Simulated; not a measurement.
# Ir: what changed settings do

All trials start from this input:

```yaml
crystal:
  lattice:
    - [2.7513778946, 0.0, 0.0]
    - [-1.3756889473, 2.3827631521, 0.0]
    - [0.0, 0.0, 4.46229]
  atoms:
    - { symbol: Ir, position: [0.66666667, 0.33333333, 0.75] }
    - { symbol: Ir, position: [0.33333333, 0.66666667, 0.25] }
basis:
  ecutwfc: 420
kpoints:
  mp_grid: { grid: [6, 6, 4] }
hamiltonian:
  xc: pbe
scf:
  occupations: { method: gaussian, width: 0.1 }
output:
  forces: true
  stress: true
  eigenvalues: true
```

Command:

```bash
dft run input.yaml --threads 1 --pin off --max-ram 1331MiB --backend cpu --events-out ev --progress --plain --runs-dir out
```

The run converges in 6 SCF iterations on 21 irreducible k-points: pressure -1.55 GPa, no gap.

Settings here are deliberately varied, not converged. Each trial's input is given as a difference from the reference's; energies are extrapolated to zero smearing where there is one, and pressure is positive in compression. Charged cells sit in a uniform background, and their pressures hang on that convention.

**Question.** Trial 1:

```diff
 basis:
-  ecutwfc: 420
+  ecutwfc: 280
 hamiltonian:
-  xc: pbe
+  xc: lda
 scf:
-  occupations: { method: gaussian, width: 0.1 }
+  occupations: { method: fermi_dirac, width: "3000 K" }
+  self_checks: high
```

How does this run end?

**Answer.** The run converges in 6 SCF iterations on 21 irreducible k-points: pressure -15.51 GPa, no gap. It warns that the cutoff lies under the recommended one, 420 eV for these potentials.

**Question.** Trial 2:

```diff
+total_charge: 2
 basis:
-  ecutwfc: 420
+  ecutwfc: 280
+  xc_grid: 2
 kpoints:
-  mp_grid: { grid: [6, 6, 4] }
+  mp_grid: { grid: [3, 1, 5] }
 scf:
+  max_iter: 60
```

What happens?

**Answer.** The run converges in 8 SCF iterations on 6 irreducible k-points: pressure 18.14 GPa (with the neutralising background of the charged cell), largest force 1.664 eV/Å, no gap. It warns that the cutoff lies under the recommended one, 420 eV for these potentials; that the mesh lowers the symmetry.

**Question.** Trial 3:

```diff
 scf:
+  mixing: { ndim: 6, globalisation: backtrack, q_tf: 1.8 }
+  convergence: { dr2_threshold: "1e-5 eV" }
+  max_iter: 60
```

How does this run end?

**Answer.** The run converges in 5 SCF iterations on 21 irreducible k-points: the reference's energy to 0.01 meV per atom, pressure -1.55 GPa, no gap. It warns that the SCF threshold is loose for the forces; that the SCF threshold is loose for the stress.

**Question.** Trial 4 (strained):

```diff
 crystal:
   lattice:
-    - [2.7513778946, 0.0, 0.0]
-    - [-1.3756889473, 2.3827631521, 0.0]
-    - [0.0, 0.0, 4.46229]
+    - [2.9532001868, 0.0347822862, -0.0594138319]
+    - [-1.4464777499, 2.3481582405, 0.1916730612]
+    - [-0.0963596271, 0.3033200802, 4.4921002252]
+total_charge: -0.5
 basis:
-  ecutwfc: 420
+  ecutwfc: "8 Ha"
+  ecutrho_ratio: 2
+  xc_grid: 2
 kpoints:
-  mp_grid: { grid: [6, 6, 4] }
+  mp_grid: { grid: [3, 6, 5] }
 scf:
-  occupations: { method: gaussian, width: 0.1 }
+  occupations: { method: cold, width: 0.34 }
+  convergence: { dr2_threshold: "1e-11 eV" }
+  max_iter: 94
```

What happens?

**Answer.** The run converges in 11 SCF iterations on 46 irreducible k-points: pressure 4.80 GPa (with the neutralising background of the charged cell) (unreliable at so low a cutoff), largest force 0.328 eV/Å (unreliable too), no gap. It warns that the cutoff lies under the recommended one, 420 eV for these potentials.

**Question.** Trial 5:

```diff
 scf:
-  occupations: { method: gaussian, width: 0.1 }
+  occupations: { method: tetrahedron_uncorrected }
+  algorithm: density_mixing
+  max_iter: 64
```

What does the program give?

**Answer.** The run converges in 6 SCF iterations on 21 irreducible k-points: energy 113 meV per atom above the reference, pressure 0.74 GPa, no gap. It warns that the printed bands weren't solved further after the SCF.

**Question.** Trial 6 (volume scaled):

```diff
 crystal:
   lattice:
-    - [2.7513778946, 0.0, 0.0]
-    - [-1.3756889473, 2.3827631521, 0.0]
-    - [0.0, 0.0, 4.46229]
+    - [2.6205240985, 0.0, 0.0]
+    - [-1.3102620493, 2.2694404406, 0.0]
+    - [0.0, 0.0, 4.2500663041]
 scf:
-  occupations: { method: gaussian, width: 0.1 }
+  occupations: { method: tetrahedron }
+  mixing: { ndim: 3 }
+  initial_density: { chi_scale: 0, normalization: atom }
+  max_iter: 78
```

What does the program give?

**Answer.** The run converges in 6 SCF iterations on 21 irreducible k-points: energy 361 meV per atom above the reference, pressure 69.80 GPa, no gap. It warns that the printed bands weren't solved further after the SCF; that forces and stress under tetrahedra may miss the energy's slope.

**Question.** Trial 7 (volume scaled):

```diff
 crystal:
   lattice:
-    - [2.7513778946, 0.0, 0.0]
-    - [-1.3756889473, 2.3827631521, 0.0]
-    - [0.0, 0.0, 4.46229]
+    - [3.0925236186, 0.0, 0.0]
+    - [-1.5462618093, 2.6782040155, 0.0]
+    - [0.0, 0.0, 5.0155731953]
 basis:
+  ecutrho_ratio: 3
 kpoints:
-  mp_grid: { grid: [6, 6, 4] }
+  mp_grid: { grid: [3, 3, 2] }
 scf:
+  mixing: { algorithm: msr1, beta: 0.043, ndim: 12, globalisation: backtrack }
+  initial_density: { chi_scale: 0, normalization: atom }
+  max_iter: 76
 output:
+  efg: {}
+magnetization:
+  spin_polarized: true
```

How does this run end?

**Answer.** The program refuses the input:

```text
Error: inconsistent input (scf.mixing.globalisation, scf.mixing.algorithm): a globalisation arm cannot compose with algorithm: msr1 — msr1 already controls and certifies its own steps through its trust region, and a second step-length controller rescaling those steps invalidates its predictive record …
```

**Question.** Trial 8:

```diff
 kpoints:
-  mp_grid: { grid: [6, 6, 4] }
+  mp_grid: { grid: [4, 5, 1], shift: [0.25, 0.25, 0.25] }
+  band_path: { path: [VBM, CBM], npoints: 5 }
 scf:
+  n_extra_bands: 1
+  mixing: { algorithm: anderson, ndim: 12 }
+  initial_density: { chi_scale: 0, normalization: atom }
+  max_iter: 60
```

What happens?

**Answer.** The run converges in 7 SCF iterations on 20 irreducible k-points: energy 3.68 meV per atom below the reference, pressure -1.61 GPa, largest force 0.096 eV/Å, no gap. It warns that the mesh lowers the symmetry.

Wall-clock times with 2 atoms in the input, where recorded: LDA single point, 1.5 s; PBE single point (7 runs), 1.2 to 29 s each. They ran on one thread (processor not recorded). The times give a sense of scale, and aren't a controlled comparison. The program was a development build.
